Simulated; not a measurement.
# K2Te (Fm-3m): how far a G0W0 gap depends on its settings

How well converged is a G0W0 gap of the known phase of K2Te (Fm-3m) with 3 atoms a cell?

The runs shown are made with the unnamed code. G0W0, plane waves. Calculated at 0 K for a non-magnetic cell.

## Step 1: The cell

The cell was relaxed beforehand with r2SCAN.

Space group Fm-3m (No. 225), cubic; conventional cell a = 8.182 Å, 45.64 Å³ an atom. Around K lie 4 Te at 3.54 Å; around Te lie 8 K at 3.54 Å.

Coordinates:

```xyz
3
Lattice="0.0000 4.0909 4.0909 4.0909 0.0000 4.0909 4.0909 4.0909 0.0000" Properties=species:S:1:pos:R:3 pbc="T T T"
K     2.0454    2.0454    2.0454
K     6.1363    6.1363    6.1363
Te    0.0000    0.0000    0.0000
```

## Step 2: From HSE06, 150 empty bands, 100 eV

File input.yaml:

```yaml
crystal:
  lattice:
    - [0.0, 4.0908710081, 4.0908710081]
    - [4.0908710081, 0.0, 4.0908710081]
    - [4.0908710081, 4.0908710081, 0.0]
  atoms:
    - { symbol: K, position: [0.25, 0.25, 0.25] }
    - { symbol: K, position: [0.75, 0.75, 0.75] }
    - { symbol: Te, position: [0.0, 0.0, 0.0] }
kpoints:
  mp_grid: { grid: [2, 2, 2] }
hamiltonian:
  xc: hse06
scf:
  occupations: { method: fixed }
gw:
  n_empty_bands: 150
  ecut_chi: 100
  qp_bands: [v1, c1]
  qp_kpoints: band_edges
  screening: { model: contour_deformation }
```

Started as:

```sh
$ dft run input.yaml --threads 4 --pin off --max-ram 3686MiB --backend cpu --events-out ev --progress --plain --runs-dir out
```

Standard output:

```text
Warning: RAYON_NUM_THREADS=4 ignored (pool sized by the plan → 4); use --threads N
exact exchange: scf.exx.singularity resolves to wigner_seitz, which cuts the screened interaction at the faces of the exchange supercell's Wigner-Seitz cell, so that each pair interacts once, at the shortest of its separations (the periodic images that this leaves out come, for a point-like exchange hole, to about 0.003 eV on a filled level). The cut falls within the interaction's reach, and what an exchange supercell this small leaves in the energy, the band gaps and, where it is computed, the pressure is not bounded here. The exchange supercell (the smallest cell that an SCF of this deck is solved on times the 2×2×2 mesh of the exchange sum) has its nearest image at L = 11.57 Å, 2.41 times the interaction's range 1/ω = 4.81 Å. A denser mesh of the exchange sum (kpoints.mp_grid; where a k-mesh is refused, the cell repeated along its short axes), shrinks what is left. The k-mesh (kpoints.mp_grid) can leave an error of its own, as it does under a semilocal functional: two runs of this structure under PBE, one on that k-mesh and one on a denser one or on the cell repeated (per cell), show about how large it is in the energy; in a metal the hybrid's can be larger than they show. Converge the k-mesh under the hybrid itself. See scf.exx.q_mesh
Engine: dft, x86_64-unknown-linux-gnu
Pseudopotentials: kind: paw
Pseudopotential: K, paw, valence charge 9, recommended cutoff 420 eV (normal), K.paw
Pseudopotential: Te, paw, valence charge 16, recommended cutoff 420 eV (normal), Te.paw
Functional definition: HSE06
  parameter a = 0.25
  parameter omega = 0.11/bohr
  exchange = pbe_x - a*pbe_x_sr(omega) + a*exact_x_sr(omega)
  correlation = pbe_c
davidson cushion auto → on  (no smearing: the cushion is to keep the highest requested band from converging to the state above it; pin scf.eigensolver.cushion to override)
Crystal: 3 atoms, lattice volume = 136.923 Å³
Basis set: ecut = 420 eV, 2685 PW (Γ)
Bands: 21, of which v1, the nominal top of the filled ones, is band 17 counted from 1 (16 counted from 0)
Symmetry: 48 space group operations
Space group: Fm-3m (ITA 225), of the structure as read, at distance tolerance 5.2e-5 Å
k-points: 3 of 8
Non-local potential: K, projectors of the file, l = 0: 3, l = 1: 2, l = 2: 2
Non-local potential: Te, projectors of the file, l = 0: 2, l = 1: 2, l = 2: 2, l = 3: 2
PAW form: soft (Blöchl's): semilocal exchange-correlation on the pseudo side does not see the compensation charge
PAW frozen core: K, regenerated for the run's functional, and the local potential with it (the file was generated under x = pbe(κ = 0.804, μ = 0.2195149727645171), c = pbe(β = 0.06672455060314922))
PAW frozen core: Te, regenerated for the run's functional, and the local potential with it (the file was generated under x = pbe(κ = 0.804, μ = 0.2195149727645171), c = pbe(β = 0.06672455060314922))
PAW one-centre angular grid: K, 110 points (default); XC on 64 Gauss nodes
PAW one-centre angular grid: Te, 590 points (default); XC on 64 Gauss nodes
Initial density: superposition of atomic densities (neutral atoms: chi_scale 0, normalization atom), corrected by the library's trained network
Initial wavefunctions: pseudopotential atomic-orbital guess
Functional: x = pbe(κ = 0.804, μ = 0.2195149727645171), c = pbe(β = 0.06672455060314922), warm-up for x = pbe(κ = 0.804, μ = 0.2195149727645171) + 0.25 (exact − pbe) at short range (hse, ω = 0.20786987370883472 Å⁻¹), c = pbe(β = 0.06672455060314922); HSE06 as pw.x's `hse` composes it (authors' and Libxc's form: `xc: wpbeh`)
SCF iter   1: F=—  HF=-10058.509666 eV  |F-HF|=—  |Δ(HF+E_count)|=         —  Δρ=1.24e-3  dr2=7.27e-3  ethr=1.77e-3  ⟨swp⟩=15.0  Hψ=320  notcnv=0
preconditioner: auto → none  [insulator: Δε(μ)=2.204 eV  Ē_g=13.539 eV  n_scr=14 (ndim 8)  ℏωp=14.2 eV  f_vac=0.195]
iter 2 solved again at ethr=9.14e-7 eV; its pass at ethr=2.14e-5 eV (dr2=3.11e-4 eV) is discarded
SCF iter   2: F=-10058.509187 eV  HF=-10058.509199 eV  |F-HF|=1.18e-5  |Δ(HF+E_count)|=   4.68e-4  Δρ=4.32e-4  dr2=3.03e-4  ethr=9.14e-7  ⟨swp⟩=4.7  Hψ=403  notcnv=0  defer=1
SCF 1 stopped early in 2 iterations: F = -10058.509187 eV  dr2 = 3.03e-4
Initial density: handed on by an earlier stage of this run
Initial wavefunctions: those handed on with the density
Functional: x = pbe(κ = 0.804, μ = 0.2195149727645171) + 0.25 (exact − pbe) at short range (hse, ω = 0.20786987370883472 Å⁻¹), c = pbe(β = 0.06672455060314922); HSE06 as pw.x's `hse` composes it (authors' and Libxc's form: `xc: wpbeh`)
Exchange kernel: α = 0.2500, screened, ω = 0.2079 Å⁻¹, Wigner–Seitz truncation, v(0) = 933.2861 eV·Å³, q-mesh 2×2×2, nearest image of the exchange supercell L = 11.57 Å, pair-density grid 24×24×24, without the augmentation charges, whose exchange is taken in its separable form by FFT convolution over the k-point mesh (sized by the pseudopotential files, 32×32×32 at the most), smooth part of the exact exchange by density-matrix convolution
Frozen-core exchange: fock
SCF iter   1: F=—  HF=-10064.969303 eV  |F-HF|=—  |Δ(HF+E_count)|=         —  Δρ=2.09e-3  dr2=6.17e-3  ethr=8.91e-6  ⟨swp⟩=6.3  Hψ=282  notcnv=0
preconditioner: auto → none  [insulator: Δε(μ)=2.959 eV  Ē_g=15.158 eV  n_scr=14 (ndim 8)  ℏωp=14.2 eV  f_vac=0.199]
SCF iter   2: F=—  HF=-10064.968190 eV  |F-HF|=—  |Δ(HF+E_count)|=   1.11e-3  Δρ=1.02e-3  dr2=1.05e-3  ethr=8.91e-6  ⟨swp⟩=3.3  Hψ=165  notcnv=0
SCF iter   3: F=—  HF=-10064.971607 eV  |F-HF|=—  |Δ(HF+E_count)|=   3.42e-3  Δρ=4.45e-4  dr2=2.81e-4  ethr=2.30e-6  ⟨swp⟩=5.0  Hψ=202  notcnv=0
SCF iter   4: F=—  HF=-10064.971564 eV  |F-HF|=—  |Δ(HF+E_count)|=   4.27e-5  Δρ=7.41e-5  dr2=9.78e-6  ethr=8.01e-7  ⟨swp⟩=3.0  Hψ=160  notcnv=0
SCF iter   5: F=-10064.971617 eV  HF=-10064.971618 eV  |F-HF|=6.69e-7  |Δ(HF+E_count)|=   5.41e-5  Δρ=2.35e-5  dr2=1.33e-6  ethr=1.72e-8  ⟨swp⟩=5.3  Hψ=216  notcnv=0  defer=3
SCF 2 stopped early in 5 iterations: F = -10064.971617 eV  dr2 = 1.33e-6
hybrid outer 1: dexx = +4.033e-3 eV, tail = 5.15e-5 eV
Exchange kernel: α = 0.2500, screened, ω = 0.2079 Å⁻¹, Wigner–Seitz truncation, v(0) = 933.2861 eV·Å³, q-mesh 2×2×2, nearest image of the exchange supercell L = 11.57 Å, pair-density grid 24×24×24, without the augmentation charges, whose exchange is taken in its separable form by FFT convolution over the k-point mesh (sized by the pseudopotential files, 32×32×32 at the most), smooth part of the exact exchange by density-matrix convolution
Frozen-core exchange: fock
SCF iter   1: F=—  HF=-10064.971732 eV  |F-HF|=—  |Δ(HF+E_count)|=         —  Δρ=2.81e-5  dr2=1.30e-6  ethr=7.57e-7  ⟨swp⟩=2.3  Hψ=142  notcnv=0
preconditioner: auto → none  [insulator: Δε(μ)=2.954 eV  Ē_g=15.177 eV  n_scr=14 (ndim 8)  ℏωp=14.2 eV  f_vac=0.210]
iter 2 solved again at ethr=1.07e-10 eV; its pass at ethr=3.22e-9 eV (dr2=3.63e-8 eV) is discarded
SCF iter   2: F=-10064.971732 eV  HF=-10064.971732 eV  |F-HF|=6.34e-9  |Δ(HF+E_count)|=   2.81e-7  Δρ=8.73e-6  dr2=4.08e-8  ethr=1.07e-10  ⟨swp⟩=3.7  Hψ=355  notcnv=0
SCF 3 converged in 2 iterations: F = -10064.971732 eV  dr2 = 4.08e-8
hybrid outer 2: dexx = +1.231e-7 eV, tail = 9.41e-8 eV, Δε = 2.18e-3 eV (about 2.36e-4 eV left of the loop's levels)
NSCF: frozen V_eff on 3 k-points
Exchange-term sweep: 0 of 3 (spin, k) points
Exchange-term sweep: 1 of 3 (spin, k) points
Exchange-term sweep: 2 of 3 (spin, k) points
Exchange-term sweep: 3 of 3 (spin, k) points
G₀W₀ screening: q 1/3
G₀W₀ screening: q 2/3
G₀W₀ screening: q 3/3
G₀W₀ self-energy: k 1/3
G₀W₀ self-energy: k 2/3
G₀W₀ self-energy: k 3/3
NSCF: frozen V_eff on 1 k-points
NSCF: frozen V_eff on 1 k-points
hybrid SCF converged: 2 outer / 7 inner (+2 warm-up), last move |dexx| = 1.23e-7 eV, tail = 9.41e-8 eV
Stability not checked: this state was not tested for a lower state beside it, because the functional holds exact exchange (a hybrid, or Hartree-Fock), whose exchange loop this test does not read (fock_operator; see scf.lower_state_search)
Free energy (F): -10064.971732 eV
Frozen-core exchange: fock
Harris-Foulkes:  -10064.971732 eV  (|F-HF|=6.34e-9)
Internal energy: -10064.971732 eV  (E = F + TS)
E sigma→0 (E₀):  -10064.971732 eV
Fermi energy:    2.023816 eV
--- Per-component energies (eV) ---
  E_band       = -612.682234
  E_kinetic    = 689.581724
  E_local      = -3107.100284  (includes V_loc(G=0)·N_el)
  E_nonlocal   = -285.758026
  E_hartree    = 1515.873121
  E_xc         = -316.699223
  E_vxc        = -346.001143  (∫ρ·V_xc dr)
  E_exx        = -93.268891  (= α·E_x^exact, valence–valence)
  E_paw        = -6218.838135  (= ΣΔE_a)
  E_vpaw       = -408.608016  (= ΣTr[D̂ρ^β])
  E_aug_tail   = -0.000186  (compensation charges beyond the density's cutoff)
  E_ewald      = -2248.298867
  E_core_change = -0.462964  (= ΣΔE_core)
  E_smearing   = -0.000000  (= −TS)
  E_closure    = -0.000000  (closes the sum)
  Σ components = -10064.971732   (vs F -10064.971732, Δ=-1.82e-12)
--- Band table (eV) ---
  k-point 0: bands = ["-34.2353", "-34.2353", "-34.2353", "-34.2314", "-34.2314", "-30.0737", "-30.0478", "-12.2633", "-12.2633", "-12.2633", "-12.1605", "-12.1605", "-12.1605", "-7.2269", "1.9754", "1.9754", "1.9754", "4.9770", "7.9679"]
  k-point 1: bands = ["-34.2354", "-34.2354", "-34.2354", "-34.2314", "-34.2314", "-30.0605", "-30.0604", "-12.2515", "-12.2222", "-12.2191", "-12.2191", "-12.2113", "-12.2113", "-7.0861", "1.2952", "2.0238", "2.0238", "6.8228", "7.4978"]
  k-point 2: bands = ["-34.2354", "-34.2354", "-34.2353", "-34.2314", "-34.2313", "-30.0646", "-30.0559", "-12.3433", "-12.2924", "-12.2924", "-12.1441", "-12.1441", "-12.1315", "-7.0439", "1.2342", "1.9903", "1.9903", "5.8910", "7.1964"]
  guard bands above this table: 2 of the run's 21 bands. The solve was not asked for them (output.publish_guard_bands: true or output.eigenvalues: true publishes all)
--- G₀W₀: contour deformation, 6 samples at zero and on the imaginary axis and 1 off it, 8 q-points, 150 empty bands' worth ---
  eigenvalues of the whole cell's RPA ε∞ on this k-mesh (on a slab, of 1 + 4πα/V) = 3.2681, 3.2681, 3.2681; static W/v taken at q = 0 is 0.305992
  bands read: the sum over 167 bands ends inside a degenerate multiplet in 1 slot, whose members it reads at an even weight; the widest, k=1: bands 167 to 168 (counted from 1) at 1/2 each
  gw.qp_kpoints: band_edges: 3 of 3 stored k-points solved, in 1 pass; an edge of the gap read off the rows below is read off those points alone
    ik  band        ε_KS         Σx   Σc(E_QP)       V_xc       Z   E_QP_lin       E_QP  E_QP is
     0    17      1.9754   -14.6624     1.5548   -12.4340  0.7792     1.2915     1.3019  root
     0    18      4.9770    -3.3962    -2.8918    -6.4858  0.8163     5.1755     5.1748  root
     1    17      2.0238   -14.8718     1.5615   -12.6384  0.7792     1.3416     1.3518  root
     1    18      6.8228    -3.7296    -3.1051    -7.1757  0.8100     7.1661     7.1637  root
     2    17      1.9903   -14.9060     1.5685   -12.6497  0.7793     1.2918     1.3025  root
     2    18      5.8910    -2.3667    -2.7401    -5.2404  0.8148     6.0250     6.0247  root
```

Wall time 19 s (4 threads of Intel Xeon 6975P-C (Granite Rapids), shared host); peak memory 0.66 GiB.

With 150 empty bands and 100 eV for the screening, the 2×2×2 mesh shows 2.95 eV for HSE06 and 3.82 eV for the quasiparticles (+0.87 eV). The renormalisation factors Z of the two edge bands lie between 0.78 and 0.82.

## Step 3: From LDA, 60 empty bands, 80 eV

input.yaml: that of step 2 with these lines changed.

```diff
@@ -12,3 +12,3 @@
 hamiltonian:
-  xc: hse06
+  xc: lda
 scf:
@@ -16,4 +16,4 @@
 gw:
-  n_empty_bands: 150
-  ecut_chi: 100
+  n_empty_bands: 60
+  ecut_chi: 80
   qp_bands: [v1, c1]
```

Started as:

```sh
$ dft run input.yaml --threads 4 --pin off --max-ram 3686MiB --backend cpu --events-out ev --progress --plain --runs-dir out
```

Standard output:

```text
Warning: RAYON_NUM_THREADS=4 ignored (pool sized by the plan → 4); use --threads N
[... 4 set-up lines as earlier in the session ...]
Functional definition: SPW92
  exchange = slater_x
  correlation = pw_c
Crystal: 3 atoms, lattice volume = 136.923 Å³
Basis set: ecut = 420 eV, 2685 PW (Γ)
Bands: 21, of which v1, the nominal top of the filled ones, is band 17 counted from 1 (16 counted from 0)
[... 2 set-up lines as earlier in the session ...]
k-points: 3 of 8
[... 9 set-up lines as earlier in the session ...]
Functional: x = slater, c = lda
SCF iter   1: F=—  HF=-9822.636881 eV  |F-HF|=—  |Δ(HF+E_count)|=         —  Δρ=4.34e-3  dr2=1.41e-2  ethr=1.77e-3  ⟨swp⟩=5.0  Hψ=271  notcnv=0  defer=5
preconditioner: auto → none  [insulator: Δε(μ)=1.931 eV  Ē_g=13.239 eV  n_scr=14 (ndim 8)  ℏωp=14.2 eV  f_vac=0.195  ε∞_Penn≈2.1]
SCF iter   2: F=—  HF=-9822.632326 eV  |F-HF|=—  |Δ(HF+E_count)|=   4.55e-3  Δρ=1.89e-3  dr2=1.67e-3  ethr=4.16e-5  ⟨swp⟩=3.3  Hψ=113  notcnv=0  defer=5
SCF iter   3: F=—  HF=-9822.631885 eV  |F-HF|=—  |Δ(HF+E_count)|=   4.40e-4  Δρ=7.13e-4  dr2=3.06e-4  ethr=4.92e-6  ⟨swp⟩=2.0  Hψ=121  notcnv=0  defer=5
SCF iter   4: F=—  HF=-9822.631812 eV  |F-HF|=—  |Δ(HF+E_count)|=   7.37e-5  Δρ=8.58e-5  dr2=6.39e-6  ethr=9.00e-7  ⟨swp⟩=2.0  Hψ=75  notcnv=0  defer=4
iter 5 did not close the SCF: its close was put off for the readings that it lacked (scf_convergence_deferred on its scf_iter line)
SCF iter   5: F=-9822.631811 eV  HF=-9822.631811 eV  |F-HF|=1.25e-8  |Δ(HF+E_count)|=   4.35e-7  Δρ=8.11e-6  dr2=4.89e-8  ethr=1.88e-8  ⟨swp⟩=2.0  Hψ=71  notcnv=0  defer=1
SCF iter   6: F=-9822.631811 eV  HF=-9822.631811 eV  |F-HF|=1.12e-9  |Δ(HF+E_count)|=   2.61e-8  Δρ=3.14e-6  dr2=5.23e-9  ethr=1.44e-10  ⟨swp⟩=4.0  Hψ=262  notcnv=0
SCF 1 converged in 6 iterations: F = -9822.631811 eV  dr2 = 5.23e-9
NSCF: frozen V_eff on 3 k-points
G₀W₀ screening: q 1/3
G₀W₀ screening: q 2/3
G₀W₀ screening: q 3/3
G₀W₀ self-energy: k 1/3
G₀W₀ self-energy: k 2/3
G₀W₀ self-energy: k 3/3
NSCF: frozen V_eff on 1 k-points
NSCF: frozen V_eff on 1 k-points
SCF converged after 6 iterations
Free energy (F): -9822.631811 eV
Harris-Foulkes:  -9822.631811 eV  (|F-HF|=1.12e-9)
Internal energy: -9822.631811 eV  (E = F + TS)
E sigma→0 (E₀):  -9822.631811 eV
Fermi energy:    2.313467 eV
--- Per-component energies (eV) ---
  E_band       = -554.205165
  E_kinetic    = 689.253237
  E_local      = -3117.811284  (includes V_loc(G=0)·N_el)
  E_nonlocal   = -273.481663
  E_hartree    = 1512.245673
  E_xc         = -389.538236
  E_vxc        = -431.637590  (∫ρ·V_xc dr)
  E_paw        = -5996.194140  (= ΣΔE_a)
  E_vpaw       = -445.018019  (= ΣTr[D̂ρ^β])
  E_aug_tail   = -0.000192  (compensation charges beyond the density's cutoff)
  E_ewald      = -2248.298867
  E_core_change = 1.193661  (= ΣΔE_core)
  E_smearing   = -0.000000  (= −TS)
  E_closure    = 0.000000  (closes the sum)
  Σ components = -9822.631811   (vs F -9822.631811, Δ=0.00e0)
--- Band table (eV) ---
  k-point 0: bands = ["-31.7734", "-31.7734", "-31.7734", "-31.7694", "-31.7694", "-27.0169", "-26.9900", "-10.7600", "-10.7600", "-10.7600", "-10.6507", "-10.6507", "-10.6507", "-6.2851", "2.2574", "2.2574", "2.2574", "4.1929", "7.0904", "7.0904", "8.6016"]
  k-point 1: bands = ["-31.7734", "-31.7733", "-31.7733", "-31.7694", "-31.7694", "-27.0032", "-27.0031", "-10.7413", "-10.7146", "-10.7110", "-10.7110", "-10.7053", "-10.7053", "-6.1570", "1.5499", "2.3135", "2.3135", "5.9990", "6.7372", "7.0966", "7.0966"]
  k-point 2: bands = ["-31.7734", "-31.7733", "-31.7733", "-31.7694", "-31.7694", "-27.0076", "-26.9985", "-10.8367", "-10.7867", "-10.7867", "-10.6339", "-10.6339", "-10.6206", "-6.1193", "1.4846", "2.2867", "2.2867", "5.2293", "6.3606", "8.0690", "8.4404"]
--- G₀W₀: contour deformation, 6 samples at zero and on the imaginary axis and 1 off it, 8 q-points, 60 empty bands' worth ---
  eigenvalues of the whole cell's RPA ε∞ on this k-mesh (on a slab, of 1 + 4πα/V) = 4.9695, 4.9695, 4.9695; static W/v taken at q = 0 is 0.201228
  bands read: the sum over 77 bands ends inside a degenerate multiplet in 1 slot, whose members it reads at an even weight; the widest, k=0: bands 76 to 78 (counted from 1) at 2/3 each
  gw.qp_kpoints: band_edges: 3 of 3 stored k-points solved, in 1 pass; an edge of the gap read off the rows below is read off those points alone
    ik  band        ε_KS         Σx   Σc(E_QP)       V_xc       Z   E_QP_lin       E_QP  E_QP is
     0    17      2.2574   -14.6022     2.1067   -12.0905  0.7271     1.8457     1.8525  root
     0    18      4.1929    -3.6148    -3.1327    -7.4252  0.7664     4.8904     4.8706  root
     1    17      2.3135   -14.8607     2.1225   -12.3304  0.7271     1.8989     1.9058  root
     1    18      5.9990    -3.9135    -3.3867    -8.1278  0.7602     6.8596     6.8267  root
     2    17      2.2867   -14.9091     2.1299   -12.3435  0.7271     1.8432     1.8511  root
     2    18      5.2293    -2.5475    -3.0366    -6.1053  0.7640     5.7621     5.7504  root
```

Run time: 1.5 s. Hardware: 4 threads of Intel Xeon 6975P-C (Granite Rapids), shared host; peak memory 0.38 GiB.

With 60 empty bands and 80 eV for the screening, the 2×2×2 mesh shows 1.88 eV for LDA and 2.96 eV for the quasiparticles (+1.08 eV). The renormalisation factors Z of the two edge bands lie between 0.73 and 0.77.

(Continued in part 2 of 2.)
